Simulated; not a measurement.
Theory: DFT PBE, scalar-relativistic, plane waves, PAW. All cells share a 420 eV cutoff and Γ-centred k meshes spaced at most about 0.3 Å⁻¹ (2π included). No spin polarisation.

Temperature and zero-point effects are left out.

Two forms of CaP₃ were relaxed alike.

A.

```
CELL_PARAMETERS angstrom
5.60894 0.00000 0.00000
1.49426 5.43701 0.00000
1.02083 1.72336 5.32659
ATOMIC_POSITIONS crystal
Ca 0.67536 0.64293 0.64845
Ca 0.32464 0.35707 0.35155
P 0.59879 0.79981 0.10232
P 0.40121 0.20019 0.89768
P 0.00420 0.20014 0.99891
P 0.99580 0.79986 0.00109
P 0.12696 0.82126 0.60549
P 0.87304 0.17874 0.39451
```

B.

```
CELL_PARAMETERS angstrom
3.93217 2.27024 3.77456
-3.93217 2.27024 3.77456
0.00000 -4.54048 3.77456
ATOMIC_POSITIONS crystal
Ca 0.19682 0.19682 0.19682
Ca 0.80317 0.80317 0.80317
P 0.82228 0.29223 0.82228
P 0.82228 0.82228 0.29223
P 0.29223 0.82228 0.82228
P 0.17772 0.70777 0.17772
P 0.70777 0.17772 0.17772
P 0.17772 0.17772 0.70777
```

Question: Which would you expect to be lower, and how large is the difference?

Answer: A is lower, by 104 meV/atom. A has space group P-1 (No. 2), 20.3 Å³/atom and a gap of 0.08 eV on its mesh; B has space group R-3m (No. 166), 25.3 Å³/atom and a gap of 0.78 eV. A holds P–P nets (shortest 2.20 Å); B holds P–P units of three or more atoms (shortest 2.19 Å). The denser one is the lower, and pressure would at first widen the difference. In A, around Ca lie 6 P at 2.91–3.08 Å and 3 P at 3.26–3.37 Å; around P on its first site lie 2 P at 2.20–2.24 Å and 3 Ca at 2.93–3.08 Å; around P on its second site lie 3 P at 2.20–2.27 Å, 1 Ca at 3.02 Å, 6 P at 3.37–3.53 Å and 1 Ca at 3.37 Å; 1 more site not described. In B, Ca has 6 P at 2.92–3.00 Å and 3 P at 3.26 Å; around P lie 2 P at 2.19 Å, 2 Ca at 2.92–3.00 Å and 1 Ca at 3.26 Å. Origin: A, reached from a Materials Project cell; B, invented.

Kohn–Sham gaps at this level usually fall short of measured ones. Cells relaxed within their symmetry can be saddle points.
